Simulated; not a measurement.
Input, command and steps of a relaxation.

```yaml
crystal:
  lattice:
    - [1.7576088348, 1.0147559339, 6.0789432899]
    - [-1.7576088348, 1.0147559339, 6.0789432899]
    - [0.0, -2.0295118678, 6.0789432899]
  atoms:
    - { symbol: Ni, position: [0.0, 0.0, 0.0], spin: 1.62 }
    - { symbol: Cl, position: [0.2606305566, 0.2606305566, 0.2606305566], spin: 0.23 }
    - { symbol: Cl, position: [0.7393694434, 0.7393694434, 0.7393694434], spin: 0.23 }
basis:
  ecutwfc: 420
kpoints:
  mp_grid: { grid: [9, 9, 9] }
hamiltonian:
  xc: pbe
  dispersion: d3bj
scf:
  occupations: { method: gaussian, width: 0.02 }
output:
  forces: true
  stress: true
  eigenvalues: true
  populations: true
magnetization:
  spin_polarized: true
relax:
  adjacent_minimum: "off"
  f_tol: 0.01
  max_steps: 30
  cell: { stress_tol: 0.1, fix: [volume] }
```

```bash
dft run input.yaml --threads 1 --pin off --max-ram 2560MiB --backend cpu --events-out ev --progress --plain --runs-dir out
```

Method: DFT PBE+D3(BJ), scalar-relativistic, plane waves, PAW.

The volume is held at 1.1 times that of the relaxed cell.

Of 5 frames 4 are shown, positions in Å and forces in eV/Å; the SCF threshold varies from step to step. Steps run on the plane waves of an earlier cell, with a Pulay correction in the pressure. The basis is chosen afresh for the last frame, the zero of the energies, and at times for earlier ones too; energy and pressure step there, also at an unchanged geometry.

```xyz
3
Lattice="1.7576 1.0148 6.0789 -1.7576 1.0148 6.0789 0.0000 -2.0295 6.0789" Properties=species:S:1:pos:R:3:forces:R:3 pbc="T T T" step=1 free_energy_over_end_meV_per_atom=4.31 pressure_GPa=-2.79
Ni    0.0000    0.0000    0.0000    0.0000    0.0000    0.0000
Cl    0.0000    0.0000    4.7531    0.0000    0.0000    0.2438
Cl    0.0000    0.0000   13.4838    0.0000    0.0000   -0.2438
3
Lattice="1.7512 1.0111 6.1232 -1.7512 1.0111 6.1232 0.0000 -2.0222 6.1232" Properties=species:S:1:pos:R:3:forces:R:3 pbc="T T T" step=2 free_energy_over_end_meV_per_atom=0.92 pressure_GPa=-1.81
Ni    0.0000    0.0000    0.0000    0.0000    0.0000    0.0000
Cl    0.0000    0.0000    4.8156    0.0000    0.0000    0.0626
Cl    0.0000    0.0000   13.5539    0.0000    0.0000   -0.0626
3
Lattice="1.7419 1.0057 6.1891 -1.7419 1.0057 6.1891 0.0000 -2.0114 6.1891" Properties=species:S:1:pos:R:3:forces:R:3 pbc="T T T" step=3 free_energy_over_end_meV_per_atom=0.06 pressure_GPa=-1.10
Ni    0.0000    0.0000    0.0000    0.0000    0.0000    0.0000
Cl    0.0000    0.0000    4.8843    0.0000    0.0000   -0.0207
Cl    0.0000    0.0000   13.6830    0.0000    0.0000    0.0207
3
Lattice="1.7392 1.0041 6.2086 -1.7392 1.0041 6.2086 0.0000 -2.0082 6.2086" Properties=species:S:1:pos:R:3:forces:R:3 pbc="T T T" step=5 free_energy_over_end_meV_per_atom=0.00 pressure_GPa=-1.06
Ni    0.0000    0.0000    0.0000    0.0000    0.0000    0.0000
Cl    0.0000    0.0000    4.8996    0.0000    0.0000   -0.0054
Cl    0.0000    0.0000   13.7260    0.0000    0.0000    0.0054
```

Time: 88 s on 1 thread of Arm Neoverse V1 (shared host), peak memory 0.48 GiB.

The cell holds one magnetic atom, so it can only be ferromagnetic; an antiferromagnetic order may lie lower. An atom lies near a switch of its D3 coefficient C6 between reference coordination numbers, so the dispersion energy changes steeply there and can make or shift the minimum.